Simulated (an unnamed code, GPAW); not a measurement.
Given: the input of a run of the unnamed code on NbRh. Atoms were shifted at random by some hundredths of an Å from the given cell, which wasn't relaxed again for these runs.

Contents of input.yaml:

```yaml
crystal:
  lattice:
    - [4.51, 0.0, 0.0]
    - [0.0, 2.813, 0.0]
    - [0.0, 0.0, 4.808]
  atoms:
    - { symbol: Rh, position: [0.754712, 0.502498, 0.334217] }
    - { symbol: Rh, position: [0.249636, 0.496463, 0.678312] }
    - { symbol: Nb, position: [0.749801, -0.011993, 0.823996] }
    - { symbol: Nb, position: [0.254286, -0.000217, 0.18619] }
kpoints:
  mp_grid: { grid: [6, 9, 6] }
scf:
  occupations: { method: fermi_dirac, width: 0.05 }
hamiltonian:
  xc: pbesol
  pseudopotentials: { kind: all_electron, lapw: { basis_error: 0.001 } }
output:
  forces: true
  stress: true
  eigenvalues: true
  populations: true
```

Potentials or basis: all-electron LAPW, scalar-relativistic.

The run is started by

```sh
$ dft run input.yaml --threads 2 --pin off --max-ram 8192MiB --backend cpu --events-out ev --progress --plain --runs-dir out
```

Set up the same calculation for GPAW 26.7.0 (ASE script). Potentials or basis there: PAW data sets generated for this functional, cutoff 600 eV.

As run (cutoffs and basis follow the program's own potentials, and thresholds, step limits or extra output files can differ):

Contents of run.py:

```python
from ase import Atoms
from ase.dft.bandgap import bandgap
from ase.io import write
from ase.units import GPa
from gpaw import GPAW, PW, setup_paths

setup_paths.insert(0, '.')

atoms = Atoms(['Rh', 'Rh', 'Nb', 'Nb'],
              cell=[[4.51, 0.0, 0.0],
                    [0.0, 2.813, 0.0],
                    [0.0, 0.0, 4.808]],
              scaled_positions=[[0.754712, 0.502498, 0.334217],
                                [0.249636, 0.496463, 0.678312],
                                [0.749801, -0.011993, 0.823996],
                                [0.254286, -0.000217, 0.18619]],
              pbc=True)

calc = GPAW(mode=PW(600),
            xc='PBEsol',
            kpts={'size': (6, 9, 6), 'gamma': True},
            occupations={'name': 'fermi-dirac', 'width': 0.05},
            nbands=49,
            convergence={'density': 1e-05, 'energy': 1e-05},
            maxiter=150,
            txt='gpaw.txt')
atoms.calc = calc
energy = atoms.get_potential_energy()
forces = atoms.get_forces()
stress = atoms.get_stress()
calc.write('gs.gpw')
write('result.traj', atoms)
print(f'Energy: {energy:.6f} eV')
print('Forces (eV/A):')
print(forces.round(4))
print('Stress (GPa):', (stress / GPa).round(3))
print('Fermi level:', round(calc.get_fermi_level(), 4), 'eV')
print(f'Gap: {bandgap(calc)[0]:.4f} eV, direct: {bandgap(calc, direct=True)[0]:.4f} eV')
```

Potentials or basis: PAW data sets generated in the run's folder for this functional, pw.

Run with:

```sh
$ gpaw-setup -f PBEsol Nb Rh
$ OMP_NUM_THREADS=1 python run.py
```

Both were run:

|  | unnamed code | GPAW |
| --- | --- | --- |
| Pressure | 1.6 GPa | 1.8 GPa |
| Largest force | 0.692 eV/Å | 0.717 eV/Å |

Where the unnamed code's input types no cutoff or centring, it takes its own default and a Γ-centred mesh.

Pressure is positive in compression.

Wall-clock times with 4 atoms in the input: PBEsol single point in the unnamed code, 4.6 min on 2 threads of Arm Neoverse V1. The hosts were shared, so the times are rough. The unnamed code was a development build.
